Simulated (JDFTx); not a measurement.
Crystal: SnS2 (Berndtite-2T).

```
Sn S
1.0
     3.63900    0.00000    0.00000
    -1.81950    3.15147    0.00000
     0.00000    0.00000    5.86800
Sn S
1 2
Cartesian
  0.0000 0.0000 0.0000
  1.8195 1.0505 4.4010
  0.0000 2.1010 1.4670
```

- Program: JDFTx 1.7.0 (patched build)
- Task: single point
- Functional: PBE
- Potentials or basis: PseudoDojo-SR-PBE-0.5-standard
- Cutoff: 980 eV
- Density cutoff: 3918 eV
- k mesh: 8 × 8 × 5
- Occupations: fermi-dirac, width 0.05 eV
- Spin: no spin polarisation

On this cell: pressure 4.6 GPa; largest force 0.288 eV/Å; band gap on the k mesh 1.44 eV, indirect (least direct gap 1.95 eV).

The same run follows on a disturbed copy (atoms moved at random, drawn with an rms of 0.05 Å):

```
Sn S
1.0
     3.63900    0.00000    0.00000
    -1.81950    3.15147    0.00000
     0.00000    0.00000    5.86800
Sn S
1 2
Direct
  0.99016 0.98852 0.00451
  0.66031 0.33255 0.74897
  0.33613 0.66775 0.24460
```

Question: What does the disturbed cell give?

Answer: The energy moves by +11.7 meV/atom; pressure 5.3 GPa; largest force 0.911 eV/Å; band gap on the k mesh 1.43 eV, indirect (least direct gap 1.94 eV).

Forces on the atoms (eV/Å):
```
Sn   0.095  0.276 -0.843
S    0.046 -0.106 -0.041
S   -0.141 -0.170  0.884
```

Stress tensor (GPa, compression positive):
```
 5.46  0.13 -0.56
 0.13  5.21 -0.18
-0.56 -0.18  5.24
```

Caveats: forces may be off by hundredths of an eV/Å; the empty levels aren't tightly converged; spin-orbit coupling is left out, which moves the levels of the heavy elements; an odd mesh through Γ misses points on the zone boundary, where band edges often lie; this functional lacks dispersion, which binds the layers, so the pressure and a relaxed spacing across them are unreliable (some runs).

Run times: of two timed runs behind this (PBE single point; inputs of 3 atoms), the shorter needed 2.3 min of wall time and the longer 9.6 min, on one thread of Arm Neoverse V2. Launch command: `jdftx -c 1 -i SnS2.in -o SnS2.out`. The hosts were shared with other jobs.
